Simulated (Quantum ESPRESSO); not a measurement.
Sr2CuO3 under changes of volume

One of the cells (14.415 Å³/atom); the others are scaled copies at fixed shape and fractional positions:

```
Sr Cu O
1.0
    -1.74250    1.95600    6.34400
     1.74250   -1.95600    6.34400
     1.74250    1.95600   -6.34400
Sr Cu O
2 1 3
Direct
  0.85240 0.35240 0.50000
  0.14760 0.64760 0.50000
  0.50000 0.00000 0.50000
  0.00000 0.00000 0.00000
  0.65400 0.15400 0.50000
  0.34600 0.84600 0.50000
```

- Program: Quantum ESPRESSO 7.5
- Functional: LDA
- Potentials or basis: GBRV 1.5 LDA
- Cutoff: 762 eV
- Density cutoff: 6095 eV
- k mesh: 6 × 6 × 6
- Occupations: fermi-dirac, width 0.05 eV
- Spin: no spin polarisation

| volume (Å³/atom) | energy over the lowest point (meV/atom) | pressure (GPa) | largest force (eV/Å) |
| --- | --- | --- | --- |
| 13.550 | ? | ? | ? |
| 13.838 | 0.00 | -1.5 | 0.123 |
| 14.127 | 4.62 | -3.9 | 0.151 |
| 14.415 | 13.33 | -6.1 | 0.177 |
| 14.703 | 25.70 | -8.0 | 0.226 |
| 14.992 | 41.31 | -9.7 | 0.289 |
| 15.280 | 59.80 | -11.2 | 0.346 |

Question: What does the run at 13.550 Å³/atom give?

Answer: Energy over the lowest point 0.01 meV/atom; pressure 1.2 GPa; largest force 0.093 eV/Å.

Worked out: A Birch-Murnaghan fit of order 3 (a polynomial in V^(-2/3)) to the other rows has its minimum at 13.69 Å³/atom, just outside them, with B0 = V·E''(V) = 129 GPa and B' = 4.6 at fixed shape and positions, which overstates the stiffness. It gives 0.00 meV/atom at 13.550 Å³/atom, against the run's 0.01, and -dE/dV = 1.4 GPa, against 1.2.

Energies are extrapolated to zero smearing.

Caveats: all runs use coarse meshes; an odd number of electrons without spin polarisation forces a metal; a magnetic or distorted state may lie lower; the run has no spin polarisation.

Cost: 7 timed runs behind this (LDA single point; inputs of 6 atoms) took 3 to 3.2 min of wall time each (median 3.2 min), on 2 MPI ranks of Arm Neoverse V1. Launch command: `OMP_NUM_THREADS=1 mpirun -n 2 pw.x -nk 2 -in pw.in > pw.out`. The hosts were shared with other jobs, which can slow a run.
